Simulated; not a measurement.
# RbTh3F13: field gradients at two levels of theory

Cell: a measured structure from the Crystallography Open Database (COD) whose atoms were relaxed with PBE, the cell held.

Space group Pmc2_1 (No. 26); a = 8.1805, b = 7.4378, c = 8.6594 Å.

```
site  Wyckoff  site symmetry       x       y       z
  Rb       2a            m..  0.0000  0.3954  0.2194
 Th3       2b            m..  0.5000  0.6082  0.4129
 Th5       4c              1  0.7534  0.8968  0.0782
  F9       2a            m..  0.0000  0.0643  0.0647
 F11       2b            m..  0.5000  0.8632  0.2354
 F13       4c              1  0.7578  0.6758  0.2696
 F17       4c              1  0.8043  0.9509  0.8160
 F21       2b            m..  0.5000  0.8994  0.9540
 F23       2a            m..  0.0000  0.7266  0.0446
 F25       4c              1  0.6741  0.1966  0.0493
 F29       4c              1  0.3032  0.3867  0.4556
 F33       2b            m..  0.5000  0.5325  0.6775
```

One atom of each set is listed.

First run. Computed with an electronic-structure code: DFT, PBE, plane waves and PAW, scalar-relativistic, 420 eV cutoff, Γ-centred 3×3×3 k-points, Fermi–Dirac smearing 0.02 eV.

```json
{"site": "Rb", "V_zz (10²¹ V/m²)": "-3.91", "η": "0.45"}
{"site": "Th3", "V_zz (10²¹ V/m²)": "-18.19", "η": "0.36"}
{"site": "Th5", "V_zz (10²¹ V/m²)": "-13.13", "η": "0.98"}
{"site": "F9", "V_zz (10²¹ V/m²)": "3.80", "η": "0.96"}
{"site": "F11", "V_zz (10²¹ V/m²)": "-3.40", "η": "0.19"}
{"site": "F13", "V_zz (10²¹ V/m²)": "4.03", "η": "0.88"}
{"site": "F17", "V_zz (10²¹ V/m²)": "5.61", "η": "0.24"}
{"site": "F21", "V_zz (10²¹ V/m²)": "5.07", "η": "0.23"}
{"site": "F23", "V_zz (10²¹ V/m²)": "2.72", "η": "0.57"}
{"site": "F25", "V_zz (10²¹ V/m²)": "5.00", "η": "0.46"}
{"site": "F29", "V_zz (10²¹ V/m²)": "5.16", "η": "0.30"}
{"site": "F33", "V_zz (10²¹ V/m²)": "5.96", "η": "0.20"}
```

Second run. The same atoms and settings, except that the functional is r2SCAN and the cutoff is 500 eV.

Q: What does the second run give?

A: 

```tsv
site	V_zz	η	change of V_zz
Rb	-4.11	0.37	-0.20
Th3	-18.71	0.38	-0.52
Th5	-13.35	0.97	-0.22
F9	3.74	0.93	-0.06
F11	-3.19	0.22	+0.21
F13	3.93	0.85	-0.10
F17	5.37	0.25	-0.24
F21	4.96	0.22	-0.11
F23	2.61	0.57	-0.11
F25	4.76	0.49	-0.24
F29	4.89	0.30	-0.27
F33	5.72	0.23	-0.24
```

The largest change of V_zz is on Th3, from -18.19 to -18.71. In per cent, |V_zz| changes by +5 on Rb, +2 to +3 on Th, -6 to -1 on F (all sites that start above 0.5).

Spin–orbit coupling is left out, which shifts gradients on Th by tens of per cent.

Of two timed runs behind this (inputs of 34 atoms), the shorter took 4.8 min of wall time and the longer 8.7 min, on one thread of Arm Neoverse V1. Launch command: `dft run input.yaml --threads 1 --pin off --max-ram 3072MiB --backend cpu --events-out ev --progress --plain --runs-dir out`. The hosts were shared, so the times are rough. The program was a development build.
